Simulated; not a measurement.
**Ti5Ge3: do energies and stresses tell the same story?**

Method: DFT PBE, scalar-relativistic, plane waves, PAW.

Settings: cutoff 420 eV, Γ-centred mesh 6×6×8 on the computed 16-atom cell, Gaussian smearing of 0.10 eV; no spin polarisation.

Relaxed cell: P6_3/mcm, a = 7.583 Å, b = 7.583 Å, c = 5.218 Å, α = 90.00°, β = 90.00°, γ = 120.00°, 16 atoms in the primitive cell. Whether it is the stable form of this composition wasn't checked.

Energies at zero smearing and pressures from the stress tensor, at volumes with shape and atoms relaxed:
```json
{"V (Å³/atom)": "14.292", "E − E(first) (meV/atom)": "0.00", "P (GPa)": "21.69"}
{"V (Å³/atom)": "14.779", "E − E(first) (meV/atom)": "-55.32", "P (GPa)": "14.92"}
{"V (Å³/atom)": "15.266", "E − E(first) (meV/atom)": "-91.59", "P (GPa)": "9.14"}
{"V (Å³/atom)": "15.754", "E − E(first) (meV/atom)": "-111.59", "P (GPa)": "4.20"}
{"V (Å³/atom)": "16.241", "E − E(first) (meV/atom)": "-117.74", "P (GPa)": "-0.01"}
{"V (Å³/atom)": "16.728", "E − E(first) (meV/atom)": "-112.06", "P (GPa)": "-3.59"}
{"V (Å³/atom)": "17.215", "E − E(first) (meV/atom)": "-96.33", "P (GPa)": "-6.64"}
{"V (Å³/atom)": "17.865", "E − E(first) (meV/atom)": "-62.30", "P (GPa)": "-9.99"}
```

**Question.** Check P = −dE/dV between neighbouring volumes, and get the bulk modulus from the pressures alone.

**Answer.** With 1 eV/Å³ = 160.2 GPa:
| middle V (Å³/atom) | −ΔE/ΔV (GPa) | mean P (GPa) |
| --- | --- | --- |
| 14.536 | 18.192 | 18.304 |
| 15.023 | 11.925 | 12.026 |
| 15.510 | 6.579 | 6.669 |
| 15.997 | 2.019 | 2.098 |
| 16.484 | -1.866 | -1.798 |
| 16.972 | -5.173 | -5.114 |
| 17.540 | -8.392 | -8.315 |

The two differ by 0.11 GPa at most. The mean of two end pressures misses the average over a step by about ΔV² P″/12, up to 0.09 GPa here; with that taken off 0.02 GPa remains. Around V = 16.241 Å³/atom, the two neighbours give B = −V ΔP/ΔV = 16.241 × 7.79 / 0.974 = 129.9 GPa, against B0 = 129.1 GPa from the Birch–Murnaghan fit of the energies.

Cost: 9 runs of about 79 core-minutes in all, on Intel Xeon Processor @ 2.70GHz (shared hosts).